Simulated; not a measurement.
# Ga: the effect of functional

Crystal: Ga.

```
Ga
1.0
     2.81498    0.00000    0.00000
     0.00000    3.32479    0.00000
    -1.36111    0.00000    4.04278
Ga
2
Direct
  0.13460 0.75000 0.77017
  0.86540 0.25000 0.22983
```

This isn't the form of Ga at room conditions, which is orthorhombic.

The cell isn't the ideal one: volume scaled by 1.04.

Alike in all runs:

| Quantity | Value |
| --- | --- |
| Program | unnamed code |
| Task | single point |
| Potentials or basis | all-electron LAPW, scalar-relativistic |
| Cutoff | 243 eV (chosen from the basis error) |
| Basis error allowed | 0.001 eV/atom |
| k mesh | 10 × 8 × 7 |
| Occupations | fermi-dirac, width 0.05 eV |
| Spin | no spin polarisation |

**Question.** One run gave: pressure -2.7 GPa; largest force 0.06 eV/Å. Which functional did it use?
A. LDA
B. PBEsol
C. r2SCAN

**Answer.** B.

| functional | pressure (GPa) | largest force (eV/Å) |
| --- | --- | --- |
| LDA | -4.6 | 0.05 |
| PBEsol | -2.7 | 0.06 |
| r2SCAN | -2.3 | 0.04 |

Wall time of the runs with 2 atoms in the input: PBEsol single point, 23 s; LDA single point, 24 s; r2SCAN single point, 30 s. They ran on one thread of AMD EPYC 7R43 (Zen 3). The times give a sense of scale, and aren't a controlled comparison. The hosts were shared with other jobs. The program was a development build.
